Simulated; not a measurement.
# Cu2Se: a single-point run

Aim: a sound single-point run of Cu2Se. The structure is shown as the input types it.

Method: density functional or hybrid calculation with the settings of its input, plane waves (as first typed).

1 further run of the same task is left out (for a known fault of the program).

## (1) The structure to begin with

It takes space group F-43m (No. 216, cubic). Conventional cell: a = 5.739 Å, b = 5.739 Å, c = 5.739 Å, α = 90.00°, β = 90.00°, γ = 90.00°. Around Cu (site symmetry -43m) lie 4 Cu at 2.49 Å and 4 Se at 2.49 Å. Around Cu (site symmetry -43m) lie 4 Cu at 2.49 Å and 6 Se at 2.87 Å. Se (site symmetry -43m) is surrounded by 10 Cu at 2.49 to 2.87 Å.

As a file:

```xyz
3
Lattice="0.0000 2.8697 2.8697 2.8697 0.0000 2.8697 2.8697 2.8697 0.0000" Properties=species:S:1:pos:R:3 pbc="T T T"
Cu    1.4348    1.4348    1.4348
Cu    2.8697    2.8697    2.8697
Se    0.0000    0.0000    0.0000
```

## (2) The calculation

The input, input.yaml:

```yaml
crystal:
  lattice:
    - [0.0, 2.8696595416, 2.8696595416]
    - [2.8696595416, 0.0, 2.8696595416]
    - [2.8696595416, 2.8696595416, 0.0]
  atoms:
    - { symbol: Cu, position: [0.25, 0.25, 0.25] }
    - { symbol: Cu, position: [0.5, 0.5, 0.5] }
    - { symbol: Se, position: [0.0, 0.0, 0.0] }
kpoints:
  mp_grid: { grid: [6, 6, 6] }
hamiltonian:
  xc: r2scan
scf:
  occupations: { method: gaussian, width: 1.5 }
  n_extra_bands: 4
output:
  forces: true
  stress: true
  eigenvalues: true
```

The run is started by

```bash
$ dft run input.yaml --threads 4 --pin off --max-ram 3686MiB --backend cpu --events-out ev --progress --plain --runs-dir out
```

**Question.** How will this run end, and is anything wrong with its input?

This run ends as converged. That alone doesn't make the input a sound one.

Look at the input: scf.occupations.method is gaussian; scf.occupations.width is 1.5. The width is far wider than usual, so occupations near the Fermi level are blurred and the entropy term grows.

Run again and compare: set scf.occupations.method to fermi_dirac and scf.occupations.width to 0.02.

Cost: of two timed runs behind this (inputs of 3 atoms), the shorter took 3.5 s of wall time and the longer 3.6 s, on 4 threads (processor not recorded). Of these: r2SCAN single point, 3.5 s. The program was a development build.
